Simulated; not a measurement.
A calculation with the unnamed code. Plane-wave DFT: an element X is put into a periodic supercell of the crystal below and the atoms relax. X is one of the candidates, and is told by the neutral defect's formation energy over the elements (uncorrected), its moments where the run had spin, and its relaxed neighbours, eight at most.

```
cell
1.0
     6.2271   -1.5416    0.0062
     6.2271    1.5416    0.0062
    -1.3980    0.0000    5.7089
Ga O
4 6
Direct
  0.3415 0.3415 0.6858
  0.6585 0.6585 0.3142
  0.9101 0.9101 0.2053
  0.0899 0.0899 0.7947
  0.5040 0.5040 0.7433
  0.4960 0.4960 0.2567
  0.8263 0.8263 0.4357
  0.1737 0.1737 0.5643
  0.1635 0.1635 0.1092
  0.8365 0.8365 0.8908
```

| quantity | value |
| --- | --- |
| host atoms in supercell | 40 |
| functional | PBE |
| wave cutoff | 420 eV |
| k mesh | 2, 2, 2 |
| k shift | 0.5, 0.5, 0.5 mesh steps |
| gaussian smearing | 0.02 eV |
| start displacement | 0 angstrom |
| electrons started on | no chosen atoms |
| candidate elements | H, Al, Se, Br, Nb, Hf |
| found formation energy | -2.856 eV |
| found largest move from host sites | 0.083 angstrom |

```json
{"supercell vector": "A", "supercell times a (host cell vectors)": "0", "supercell times b (host cell vectors)": "-1", "supercell times c (host cell vectors)": "-1"}
{"supercell vector": "B", "supercell times a (host cell vectors)": "-2", "supercell times b (host cell vectors)": "1", "supercell times c (host cell vectors)": "0"}
{"supercell vector": "C", "supercell times a (host cell vectors)": "-2", "supercell times b (host cell vectors)": "2", "supercell times c (host cell vectors)": "-1"}
```

```json
{"change element": "X", "change kind": "on Ga", "change place a (host cell vectors)": "-2.6585", "change place b (host cell vectors)": "1.3415", "change place c (host cell vectors)": "-1.3142"}
```

| found neighbour element | found neighbour distance (angstrom) |
| --- | --- |
| O | 1.908 |
| O | 1.908 |
| O | 1.913 |
| O | 1.979 |
| O | 2.031 |
| O | 2.031 |

Q: Which element is X?

A: Al.

Caveats: the supercell is small.

Cost: 4 timed runs behind this (inputs of 10 to 40 atoms) needed 9.2 to 68 s of wall time each, on 8 threads of Arm Neoverse V1. Of these: PBE single point (40 atoms), 9.2 s; PBE cell relaxation (10 atoms), 39 s; PBE relaxation (40 atoms), 68 s. Launch command: `dft run input.yaml --threads 8 --pin off --max-ram 16384MiB --backend cpu --events-out ev --progress --plain --runs-dir out`. The times give a sense of scale, and aren't a controlled comparison. The machines were shared, and the program was a development build.
